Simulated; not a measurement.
AlBW:

```
W Al B
1.0
     1.60298   -6.95870    0.00000
     1.60298    6.95870    0.00000
     0.00000    0.00000    3.10445
W Al B
2 2 2
Direct
  0.90958 0.09042 0.25000
  0.09042 0.90958 0.75000
  0.30014 0.69986 0.75000
  0.69986 0.30014 0.25000
  0.46548 0.53452 0.75000
  0.53452 0.46548 0.25000
```

The cell comes from a database or a generator and needn't be the stable form of this composition.

| Item | Value |
| --- | --- |
| Program | unnamed code |
| Task | relaxation of cell and atoms |
| Functional | BLYP |
| Potentials or basis | built-in PAW |
| Cutoff | 420 eV (not typed: the program's choice for these potentials) |
| k mesh | 9 × 9 × 9 |
| Occupations | fermi-dirac, width 0.05 eV |
| Spin | no spin polarisation |

At the start: volume 11.54 Å³/atom.

Q: Where does the relaxation end?

A: It ends after 9 steps and the volume is 12.05 Å³/atom (+4.4 %); space group Cmcm (No. 63, to 0.05 Å).

Step by step:
```tsv
step	energy change (eV)	largest force (eV/Å)	volume (Å³)
1	0.0000	0.4936	69.26
2	-0.0939	0.1694	73.25
3	-0.1041	0.0552	72.39
4	-0.1044	0.0067	72.32
5	-0.1045	0.0108	72.33
6	-0.1045	0.0019	72.31
7	-0.1075	0.0020	72.31
8	-0.1075	0.0004	72.33
9	-0.1075	0.0004	72.33
```

Final structure:
```cif
data_structure
_symmetry_space_group_name_H-M 'P 1'
_symmetry_Int_Tables_number 1
_cell_length_a 7.2111
_cell_length_b 7.2111
_cell_length_c 3.1406
_cell_angle_alpha 90.000
_cell_angle_beta 90.000
_cell_angle_gamma 153.712
_cell_volume 72.33
loop_
_atom_site_label
_atom_site_type_symbol
_atom_site_fract_x
_atom_site_fract_y
_atom_site_fract_z
_atom_site_occupancy
W1 W 0.90880 0.09120 0.25000 1
W2 W 0.09120 0.90880 0.75000 1
Al1 Al 0.29994 0.70006 0.75000 1
Al2 Al 0.70006 0.29994 0.25000 1
B1 B 0.46651 0.53349 0.75000 1
B2 B 0.53349 0.46651 0.25000 1
```

Caveat: the plane-wave basis is chosen anew once the cell has moved, so the energies of steps on either side of that aren't comparable; the PAW data sets come from PBE, with cores solved anew for the run's functional, which leaves a small shift of forces and pressure.

Time and hardware: the BLYP cell relaxation behind this (6 atoms in its input) needed 60 s of wall time on 2 threads of Arm Neoverse V1, with a peak memory of 0.49 GiB. The command was `dft run input.yaml --threads 2 --pin off --max-ram 5632MiB --backend cpu --events-out ev --progress --plain --runs-dir out`. The host was shared with other jobs. The program was a development build.
